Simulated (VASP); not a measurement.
MgF2, 6 atoms in the cell. Symmetry: C2/m, No. 12, monoclinic system. The conventional cell has a = 10.872 Å, b = 3.862 Å, c = 6.337 Å, α = 90.00°, β = 125.22°, γ = 90.00°. Around Mg (site symmetry m) lie 5 F at 1.87 to 2.01 Å. Around F (site symmetry m) lie 3 Mg at 1.98 to 2.01 Å. Around F (site symmetry 2/m) lie 2 Mg at 1.87 Å. F (site symmetry 2/m) has 2 Mg at 1.87 Å as nearest neighbours. The cell comes from a database or a generator and needn't be the stable form of this composition.

```yaml
Program: VASP 6.6.1
Task: single point
Functional: PBEsol
Potentials_or_basis: VASP PAW PBE potentials, release 64 (Mg, F)
Cutoff: 520 eV
k_mesh: 6 × 6 × 4
Occupations: gaussian, width 0.5 eV
Spin: no spin polarisation
Further_INCAR_settings: ALGO = Normal; EDIFF = 1e-07
```

Potentials or basis: VASP PAW PBE potentials, release 64 (Mg, F).

The run is started by

```sh
$ cat potpaw_PBE.64/Mg/POTCAR potpaw_PBE.64/F/POTCAR > POTCAR
$ mpirun -np 1 vasp_std > vasp.out
```

Hardware: 1 thread of Intel(R) Xeon(R) Platinum 8259CL CPU @ 2.50GHz (Skylake/Cascade Lake), with other jobs on the host.

How long does it take, and how much memory?

Run time: 2.2 min on 1 thread of Intel(R) Xeon(R) Platinum 8259CL CPU @ 2.50GHz (Skylake/Cascade Lake), on a shared host, peak memory 0.35 GiB. Counts: scf iterations 15, k points 47.
